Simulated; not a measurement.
Relax this structure to zero stress and force, keeping its symmetry:

```
Zr O
1.0
     5.14870    0.00000    0.00000
     0.00000    5.20230    0.00000
    -0.84776    0.00000    5.25516
Zr O
4 8
Direct
  0.27620 0.03970 0.20900
  0.72380 0.53970 0.29100
  0.72380 0.96030 0.79100
  0.27620 0.46030 0.70900
  0.44900 0.75590 0.47920
  0.55100 0.25590 0.02080
  0.55100 0.24410 0.52080
  0.44900 0.74410 0.97920
  0.06940 0.33150 0.34630
  0.93060 0.83150 0.15370
  0.93060 0.66850 0.65370
  0.06940 0.16850 0.84630
```

All numbers below come from DFT PBE, scalar-relativistic, plane waves, PAW.

Cutoff 420 eV; k points 6×6×6 on the computed 12-atom cell (Γ-centred); Gaussian smearing, width 0.02 eV; no spin polarisation.

Problem. What does it relax to?

Solution. The volume rises by 0.29 Å³/atom to 12.02 Å³/atom, and the energy falls by 5.0 meV/atom. Final structure:
```cif
data_structure
_symmetry_space_group_name_H-M 'P 1'
_symmetry_Int_Tables_number 1
_cell_length_a 5.1897
_cell_length_b 5.2419
_cell_length_c 5.3782
_cell_angle_alpha 90.000
_cell_angle_beta 99.681
_cell_angle_gamma 90.000
_cell_volume 144.23
loop_
_atom_site_label
_atom_site_type_symbol
_atom_site_fract_x
_atom_site_fract_y
_atom_site_fract_z
_atom_site_occupancy
Zr1 Zr 0.27577 0.04377 0.21002 1
Zr2 Zr 0.72423 0.54377 0.28998 1
Zr3 Zr 0.72423 0.95623 0.78998 1
Zr4 Zr 0.27577 0.45623 0.71002 1
O1 O 0.45096 0.75672 0.47555 1
O2 O 0.54904 0.25672 0.02445 1
O3 O 0.54904 0.24328 0.52445 1
O4 O 0.45096 0.74328 0.97555 1
O5 O 0.06498 0.32632 0.35004 1
O6 O 0.93502 0.82632 0.14996 1
O7 O 0.93502 0.67368 0.64996 1
O8 O 0.06498 0.17368 0.85004 1
```

Cost: 1 run of about 15 core-minutes, on AMD EPYC 7571 (shared hosts).